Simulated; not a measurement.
A plane-wave DFT run (scalar-relativistic PAW potentials unless the input names others): input and command.

```yaml
crystal:
  lattice:
    - [4.1640243622, 0.0, 0.0]
    - [-2.0820121811, 3.6061508797, 0.0]
    - [0.0, 0.0, 4.8170693311]
  atoms:
    - { symbol: Al, position: [0.0, 0.0, 0.0] }
    - { symbol: Al, position: [0.3333333333, 0.6666666667, 0.6472591198] }
    - { symbol: Al, position: [0.6666666667, 0.3333333333, 0.3527408802] }
    - { symbol: Ni, position: [0.3333333333, 0.6666666667, 0.1451498711] }
    - { symbol: Ni, position: [0.6666666667, 0.3333333333, 0.8548501289] }
basis:
  ecutwfc: 420
kpoints:
  mp_grid: { grid: [12, 12, 8] }
hamiltonian:
  xc: pbe
scf:
  occupations: { method: fermi_dirac, width: 0.3 }
  n_extra_bands: 0
  max_iter: 75
output:
  forces: true
  eigenvalues: true
  stress: true
relax:
  adjacent_minimum: "off"
  f_tol: 0.008
  max_steps: 40
  cell: { stress_tol: 0.015, fix: [a, b, gamma] }
```

```bash
dft run input.yaml --threads 1 --pin off --max-ram 2560MiB --backend cpu --events-out ev --progress --plain --runs-dir out
```

What is wrong with this input?

The program refuses it, because of too few bands (scf.n_extra_bands: not typed → 0). Also changed, but not at fault: scf.occupations: {"method": "gaussian", "width": 0.1} → {"method": "fermi_dirac", "width": 0.3}. With the sound run's settings it is accepted.

Abridged log:
```
Error: inconsistent input (scf.n_extra_bands, scf.occupations.method): n_bands = 23 leaves no empty band above the 23 bands per channel that the deck's 45 electrons occupy, and the occupations search for the Fermi level (a smearing at a finite width, or tetrahedra): a level found among occupied bands alone can fill a metal as an insulator; raise scf.n_extra_bands until at least 24 bands are solved (omitted, it auto-derives to 30) (see scf.n_extra_bands in the input reference)
```